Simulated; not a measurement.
Input file:

```yaml
crystal:
  lattice:
    - [-2.9644376923, 2.9644376923, 2.4985562256]
    - [2.9644376923, -2.9644376923, 2.4985562256]
    - [2.9644376923, 2.9644376923, -2.4985562256]
  atoms:
    - { symbol: Ta, position: [0.6495697014, 0.8504302986, 0.5] }
    - { symbol: Ta, position: [0.8504302986, 0.3504302986, 0.2008605972] }
    - { symbol: Ta, position: [0.3504302986, 0.1495697014, 0.5] }
    - { symbol: Ta, position: [0.1495697014, 0.6495697014, 0.7991394028] }
    - { symbol: Si, position: [0.25, 0.25, 0.0] }
    - { symbol: Si, position: [0.75, 0.75, 0.0] }
basis:
  ecutwfc: 420
kpoints:
  mp_grid: { grid: [10, 10, 10] }
hamiltonian:
  xc: pbe
scf:
  occupations: { method: gaussian, width: 0.1 }
output:
  forces: true
  stress: true
  eigenvalues: true
```

It can be run as
```bash
dft run input.yaml --threads 1 --pin off --backend cpu --events-out ev --progress --plain --runs-dir out  # memory cap (--max-ram) not shown
```

These are results of an electronic-structure code, DFT PBE, scalar-relativistic, plane waves, PAW, not measurements.

From the run's log, abridged (iterations and final results):

```
SCF iter   1: F=—  HF=-41002.624448 eV  |F-HF|=—  |Δ(HF+E_count)|=         —  Δρ=6.76e-3  dr2=3.12e-2  ethr=1.77e-3  ⟨swp⟩=5.7  Hψ=15814  notcnv=0
SCF iter   2: F=—  HF=-41002.620307 eV  |F-HF|=—  |Δ(HF+E_count)|=   4.14e-3  Δρ=3.50e-3  dr2=7.60e-3  ethr=5.21e-5  ⟨swp⟩=1.2  Hψ=4521  notcnv=0
SCF iter   3: F=—  HF=-41002.619126 eV  |F-HF|=—  |Δ(HF+E_count)|=   1.18e-3  Δρ=4.82e-4  dr2=2.03e-4  ethr=1.27e-5  ⟨swp⟩=2.5  Hψ=5006  notcnv=0
SCF iter   4: F=—  HF=-41002.619102 eV  |F-HF|=—  |Δ(HF+E_count)|=   2.35e-5  Δρ=8.45e-5  dr2=4.10e-6  ethr=3.38e-7  ⟨swp⟩=2.2  Hψ=5295  notcnv=0
SCF iter   5: F=—  HF=-41002.619096 eV  |F-HF|=—  |Δ(HF+E_count)|=   6.43e-6  Δρ=9.84e-6  dr2=5.57e-8  ethr=6.84e-9  ⟨swp⟩=2.0  Hψ=5044  notcnv=0
SCF iter   6: F=-41002.619096 eV  HF=-41002.619096 eV  |F-HF|=5.75e-10  |Δ(HF+E_count)|=  7.06e-10  Δρ=1.44e-6  dr2=1.57e-9  ethr=9.28e-11  ⟨swp⟩=6.0  Hψ=15705  notcnv=0
SCF 1 converged in 6 iterations: F = -41002.619096 eV  dr2 = 1.57e-9
SCF converged after 6 iterations
Free energy (F): -41002.619096 eV
Harris-Foulkes:  -41002.619096 eV  (|F-HF|=5.75e-10)
Internal energy: -41002.597720 eV  (E = F + TS)
E sigma→0 (E₀):  -41002.608408 eV
Entropy (-TS):   -0.021375 eV (-3.563 meV/atom)
Fermi energy:    19.523020 eV
--- Per-component energies (eV) ---
  E_band       = -302.047941
  E_kinetic    = 1575.071271
  E_local      = -2337.017694  (includes V_loc(G=0)·N_el)
  E_nonlocal   = 115.333144
  E_hartree    = 866.712892
  E_xc         = -997.106810
  E_vxc        = -926.750836  (∫ρ·V_xc dr)
  E_paw        = -34616.116903  (= ΣΔE_a)
  E_vpaw       = -462.111189  (= ΣTr[D̂ρ^β])
  E_aug_tail   = 0.000584  (compensation charges beyond the density's cutoff)
  E_ewald      = -5609.474205
  E_smearing   = -0.021375  (= −TS)
--- Forces (eV/Å), atoms counted from 1 ---
  atom   1  Ta    -1.93928165     1.93928165     0.00000000
  atom   2  Ta    -1.93928165    -1.93928165     0.00000000
  atom   3  Ta     1.93928165    -1.93928165     0.00000000
  atom   4  Ta     1.93928165     1.93928165     0.00000000
  atom   5  Si     0.00000000     0.00000000     0.00000000
  atom   6  Si     0.00000000     0.00000000     0.00000000
--- Stress (GPa, compression-positive) ---
       31.311564       0.000000       0.000000
        0.000000      31.311564       0.000000
        0.000000       0.000000      23.256486
  P = ⅓ Tr σ = 28.6265 GPa (286.265 kbar)
--- Band table (eV; the first three rows and the last of 102) ---
  k-point 0: bands = ["-48.0594", "-47.9907", "-47.8806", "-47.8806", "-15.2555", "-15.1989", "-14.8278", "-14.8278", "-14.7050", "-14.6447", "-14.6447", "-14.6304", "-14.5334", "-14.2029", "-13.8697", "-13.8697", "7.0547", "11.8395", "14.2672", "14.8076", "14.9041", "14.9041", "16.4005", "16.4005", "16.4918", "16.7474", "16.7474", "17.0770", "19.4635", "20.0284", "20.9238", "21.0344", "21.0344", "21.1938", "21.1938", "22.2145"]
  k-point 1: bands = ["-48.0573", "-47.9907", "-47.8827", "-47.8806", "-15.2461", "-15.2098", "-14.8283", "-14.8099", "-14.7666", "-14.6451", "-14.6197", "-14.5792", "-14.5429", "-14.2058", "-13.8891", "-13.8702", "7.1516", "11.8922", "14.0624", "14.0922", "15.1423", "15.6083", "16.3106", "16.3467", "16.3484", "16.6500", "16.7232", "17.2292", "19.5398", "20.0116", "20.3350", "20.8200", "20.8449", "21.2221", "22.0605", "22.3591"]
  k-point 2: bands = ["-48.0518", "-47.9904", "-47.8887", "-47.8806", "-15.2320", "-15.2161", "-14.8402", "-14.8252", "-14.7778", "-14.6460", "-14.6019", "-14.5620", "-14.4938", "-14.2150", "-13.9368", "-13.8715", "7.4245", "12.0390", "13.3616", "13.7418", "15.5452", "15.5645", "16.1915", "16.2717", "16.6146", "16.6567", "16.8787", "17.0404", "19.6872", "20.0144", "20.0264", "20.2988", "20.4746", "21.5037", "22.6262", "23.0826"]
  k-point 101: bands = ["-48.0076", "-47.9892", "-47.9078", "-47.9078", "-15.2893", "-15.1024", "-14.9200", "-14.8895", "-14.7474", "-14.7474", "-14.4856", "-14.4245", "-14.2977", "-14.2977", "-14.0193", "-14.0193", "9.3048", "11.9124", "13.1140", "13.1140", "13.3882", "15.6686", "15.8540", "15.8540", "17.2355", "17.3281", "17.8095", "18.0585", "18.6972", "18.6972", "19.3176", "19.5793", "19.5793", "19.8414", "22.4611", "22.9169"]
```

The calculation finished and met its thresholds.

Spin–orbit coupling is left out, which can shift energies with elements as heavy as these.

Cost: the PBE single point behind this (6 atoms in its input) needed 16 s (wall time) on one thread (processor not recorded). The program was a development build.
